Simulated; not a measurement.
**CaMoO4 (powellite): further runs on the relaxed cell**

One table from this session's results is given with a row withheld; the runs are named, their logs left out.

Method: DFT PBEsol, scalar-relativistic, plane waves, PAW.

1 further run of the same task is left out (set aside as unsound or not needed).

### The system as given

The structure is tetragonal, space group I4_1/a (No. 88). Conventional cell: a = 5.205 Å, b = 5.205 Å, c = 11.306 Å, α = 90.00°, β = 90.00°, γ = 90.00°. Around Ca (site symmetry -4) lie 8 O at 2.42 to 2.45 Å. Around Mo (site symmetry -4) lie 4 O at 1.78 Å. O (site symmetry 1) is surrounded by 1 Mo at 1.78 Å and 2 Ca at 2.42 to 2.45 Å.

Structure file:

```xyz
12
Lattice="-2.6023 2.6023 5.6530 2.6023 -2.6023 5.6530 2.6023 2.6023 -5.6530" Properties=species:S:1:pos:R:3 pbc="T T T"
Ca    0.0000    2.6023    2.8265
Ca    0.0000    0.0000    0.0000
Mo    2.6023    0.0000    2.8265
Mo    0.0000    0.0000    5.6530
O     3.3933    1.2648    3.7939
O     1.3375    3.3933    0.9674
O     1.8114   -1.2648    3.7939
O     1.2648   -0.7909    6.6204
O     1.8114    1.3375   -0.9674
O     3.8671   -0.7909    1.8591
O     0.7909    1.2648    4.6857
O     1.3375    0.7909    1.8591
```

This cell was relaxed beforehand with the same method: volume 12.76 Å³/atom, gap on the mesh 3.38 eV.

The first run:

Contents of input.yaml:

```yaml
crystal:
  lattice:
    - [-2.576045114, 2.576045114, 5.595917357]
    - [2.576045114, -2.576045114, 5.595917357]
    - [2.576045114, 2.576045114, -5.595917357]
  atoms:
    - { symbol: Ca, position: [0.75, 0.25, 0.5] }
    - { symbol: Ca, position: [0.0, 0.0, 0.0] }
    - { symbol: Mo, position: [0.25, 0.75, 0.5] }
    - { symbol: Mo, position: [0.5, 0.5, 0.0] }
    - { symbol: O, position: [0.5785747002, 0.9875311962, 0.8949815779] }
    - { symbol: O, position: [0.7375311962, 0.3425496182, 0.908956496] }
    - { symbol: O, position: [0.0925496182, 0.6835931223, 0.1050184221] }
    - { symbol: O, position: [0.4335931223, 0.8285747002, 0.091043504] }
    - { symbol: O, position: [0.1714252998, 0.2624688038, 0.6050184221] }
    - { symbol: O, position: [0.0124688038, 0.9074503818, 0.591043504] }
    - { symbol: O, position: [0.6574503818, 0.5664068777, 0.3949815779] }
    - { symbol: O, position: [0.3164068777, 0.4214252998, 0.408956496] }
basis:
  ecutwfc: 420
kpoints:
  mp_grid: { grid: [6, 6, 6] }
hamiltonian:
  xc: pbesol
scf:
  occupations: { method: gaussian, width: 0.02 }
output:
  forces: true
  stress: true
  eigenvalues: true
relax:
  adjacent_minimum: "off"
  f_tol: 0.01
  max_steps: 30
  cell: { stress_tol: 0.1, fix: [volume] }
```

Command:

```console
> dft run input.yaml --threads 4 --pin off --max-ram 10240MiB --backend cpu --events-out ev --progress --plain --runs-dir out
```

Among the steps run: Point at V/V0 = 0.97; Volume × 1.03; Point at V/V0 = 0.94; Point at V/V0 = 1.06; Point at V/V0 = 0.91; Point at V/V0 = 1.10; Volume × 0.88.

One of the session's tables, all rows but one given; the rest of the session is left out.

It belongs to the step «Fit of the equation of state». 

```
volume (Å³/atom)  energy above the lowest point (meV/atom)  pressure (GPa)  gap on the mesh (eV)
          11.230                                      59.5           14.09                  3.31
          11.613                                      31.4            9.60                  3.33
          11.995                                         ?               ?                     ?
          12.378                                       3.1            2.66                  3.36
          12.761                                       0.0            0.01                  3.38
          13.144                                       2.7           -2.21                  3.40
          13.527                                      10.4           -4.10                  3.42
          14.037                                      26.7           -6.09                  3.46
```

**Question.** Estimate the row for volume (Å³/atom) = 11.995.

Worked estimate for «energy above the lowest point (meV/atom)». A straight line through the neighbours (11.613, 31.4) and (12.378, 3.1) gives 31.4 + (3.1 − 31.4) × (11.995 − 11.613) / (12.378 − 11.613) = 17.3; a parabola fitted to 4 rows on both sides gives 13.1.

The run gave: energy above the lowest point (meV/atom): 13.1; pressure (GPa): 5.83; gap on the mesh (eV): 3.34. In «energy above the lowest point (meV/atom)» the line misses by +4.2 and the parabola by 0.0.

Wall times with 12 atoms in the input, where recorded: PBEsol fixed-volume relaxation (7 runs), 15 to 28 s each; PBEsol cell relaxation, 55 s. They ran on 4 threads of Intel Xeon Platinum 8488C (Sapphire Rapids). This isn't a like-for-like benchmark. The hosts were shared with other jobs. The program was a development build.
